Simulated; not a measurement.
Crystal: MgAl2C2.

```
CELL_PARAMETERS angstrom
3.37700 0.00000 0.00000
-1.68850 2.92457 0.00000
0.00000 0.00000 5.81700
ATOMIC_POSITIONS crystal
Al 0.66667 0.33333 0.62270
Al 0.33333 0.66667 0.37730
Mg 0.00000 0.00000 0.00000
C 0.66667 0.33333 0.26540
C 0.33333 0.66667 0.73460
```

Base run:

* Program: an electronic-structure code
* Functional: BLYP
* Potentials or basis: built-in PAW
* Cutoff: 420 eV (not typed: the program's choice for these potentials)
* k mesh: 7 × 7 × 4
* Occupations: fermi-dirac, width 0.05 eV
* Spin: no spin polarisation

Its results: band gap on the k mesh 1.95 eV, indirect (least direct gap 2.84 eV); pressure 5.1 GPa; largest force 3.125 eV/Å.

Problem. The run is repeated on the same cell with these changes: functional from BLYP to PBEsol. What comes out?

Solution. Band gap on the k mesh 1.58 eV, indirect (least direct gap 2.50 eV); pressure 0.6 GPa; largest force 3.044 eV/Å.

PBEsol binds more tightly than BLYP, so the same cell stands under less pressure.

Caveats: the PAW data sets come from PBE, with cores solved anew for the run's functional, which leaves a small shift of forces and pressure; forces of over 1 eV/Å show positions far from the minimum, so gaps and moduli don't describe the material at rest; the k mesh misses the band edges, so the gap on the mesh is wider than the one along the path (some runs).

Wall times with 5 atoms in the input: PBEsol band structure, 2.9 s; BLYP band structure, 3 s. They ran on 2 threads of Arm Neoverse V1. Launch command: `dft run input.yaml --threads 2 --pin off --max-ram 5632MiB --backend cpu --events-out ev --progress --plain --runs-dir out`. The times give a sense of scale, and aren't a controlled comparison. The hosts were shared, and the program was a development build.
